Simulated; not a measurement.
# SiC (Moissanite 3C): band structure with HSE03

**The experiment to reproduce.**

“Insight into the structural, elastic and electronic properties of a new orthorhombic 6O-SiC polytype”, 2020, pmc:7200658 quotes, for a bulk crystal of SiC: band gap 2.4 eV (indirect).

SiC (Moissanite 3C):

```
Si C
1.0
     0.00000    2.17900    2.17900
     2.17900    0.00000    2.17900
     2.17900    2.17900    0.00000
Si C
1 1
Direct
  0.00000 0.00000 0.00000
  0.75000 0.75000 0.75000
```

| Item | Value |
| --- | --- |
| Program | unnamed code |
| Task | band structure |
| Functional | HSE03 |
| Potentials or basis | built-in PAW |
| Cutoff | 420 eV (not typed: the program's choice for these potentials) |
| k mesh | 6 × 6 × 6 |
| Occupations | fermi-dirac, width 0.05 eV |
| Spin | no spin polarisation |
| Path | [["G", "X", "W", "K", "G", "L", "U", "W", "L", "K"], ["U", "X"]] |
| Points for each segment of the path | 4 |

```json
{
  "Pressure": "-1.1 GPa",
  "Band gap on the k mesh": "2.03 eV, indirect (least direct gap 5.50 eV)",
  "Band gap along the path": "2.03 eV, indirect (least direct gap 5.50 eV)"
}
```

Levels at the corners of the path, in eV from the valence-band top:
```
point  band 1  band 2  band 3  band 4  band 5  band 6  band 7  band 8
    Γ  -16.89    0.00    0.00    0.00    7.28    8.36    8.36    8.36
    X  -11.50   -8.46   -3.47   -3.47    2.03    5.15   15.63   15.63
    W  -11.26   -7.61   -5.39   -5.00    6.09   10.64   10.76   10.79
    K  -11.50   -7.88   -5.96   -2.82    3.87    8.82   13.23   13.91
    Γ  -16.89    0.00    0.00    0.00    7.28    8.36    8.36    8.36
    L  -13.05   -9.26   -1.15   -1.15    6.40    8.24    8.24   11.28
    U  -11.50   -7.88   -5.96   -2.82    3.87    8.82   13.23   13.91
    W  -11.26   -7.61   -5.39   -5.00    6.09   10.64   10.76   10.79
    L  -13.05   -9.26   -1.15   -1.15    6.40    8.24    8.24   11.28
    K  -11.50   -7.88   -5.96   -2.82    3.87    8.82   13.23   13.91
    U  -11.50   -7.88   -5.96   -2.82    3.87    8.82   13.23   13.91
    X  -11.50   -8.46   -3.47   -3.47    2.03    5.15   15.63   15.63
```

It took 50 s on 2 threads of AMD EPYC 7B13 (Zen 3), on a shared host, peak memory 0.58 GiB.

Measured gap of SiC: 2.4 eV (indirect; quoted in “Insight into the structural, elastic and electronic properties of a new orthorhombic 6O-SiC polytype”, 2020, pmc:7200658). This calculation gives 2.03 eV (-0.37 eV). The value is that of HSE03, without temperature or zero-point motion.

Caveat: the PAW data sets come from PBE, with cores solved anew for the run's functional, which leaves a small shift of forces and pressure; the thresholds are loose for stress.
